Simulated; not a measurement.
Clean, relaxed (001) surface of MoSe₂, space group P6_3/mmc (No. 194) (top face towards +c; atoms held fixed, by place in the list: 1, 2, 3, 4, 5, 6):

```
CELL_PARAMETERS angstrom
3.27620 0.00000 0.00000
-1.63810 2.83727 0.00000
0.00000 0.00000 39.44672
ATOMIC_POSITIONS crystal
Se 0.33333 0.66667 0.21548
Mo 0.66667 0.33333 0.25793
Se 0.33333 0.66667 0.30038
Se 0.66667 0.33333 0.37686
Mo 0.33333 0.66667 0.41931
Se 0.66667 0.33333 0.46176
Se 0.33333 0.66667 0.53824
Mo 0.66667 0.33333 0.58069
Se 0.33333 0.66667 0.62314
Se 0.66667 0.33333 0.69962
Mo 0.33333 0.66667 0.74207
Se 0.66667 0.33333 0.78452
```

Computed with DFT PBE+D3(BJ), scalar-relativistic, plane waves, PAW. Settings: cutoff 420 eV, Γ-centred mesh 9×9×1 on the computed 12-atom cell, Gaussian smearing of 0.05 eV; no spin polarisation. The cell repeats along c with a dipole correction in the vacuum.

With the adsorbate the run is spin-polarised, so any moments that the slab's own atoms take up count into E_ads.

E_ads counts from the clean slab and the free adsorbate (spin-polarised where it has unpaired electrons); negative means bound. With the adsorbate the cell is lengthened along c to keep the vacuum.

Task: Si (atom) is put on the top face (one adsorbate per 9.3 Å²) at each of these sites and relaxed. Order them from strongest to weakest binding.
A. hollow (Se-Se-Se) at (0.00, 0.00)
B. top (Se) at (0.67, 0.33)

Result: B (-3.12 eV), A (-2.96 eV).

Each end is the local minimum or symmetric point that its start leads to.

An atom lies near a switch of its D3 coefficient C6 between reference coordination numbers, so the dispersion energy changes steeply there and can make or shift the minimum.

Wall times, where recorded: PBE+D3(BJ) cell relaxation (6 atoms), 18 s on 2 threads of Intel Xeon 6975P-C (Granite Rapids); PBE+D3(BJ) single point, 2.8 min on 4 threads (processor not recorded); PBE+D3(BJ) relaxation (3 runs, 12 to 13 atoms), 23 s to 3.9 min each on 4 threads of Intel Xeon 6975P-C (Granite Rapids). This isn't a like-for-like benchmark. Some hosts were shared, so the times are rough. The program was a development build.
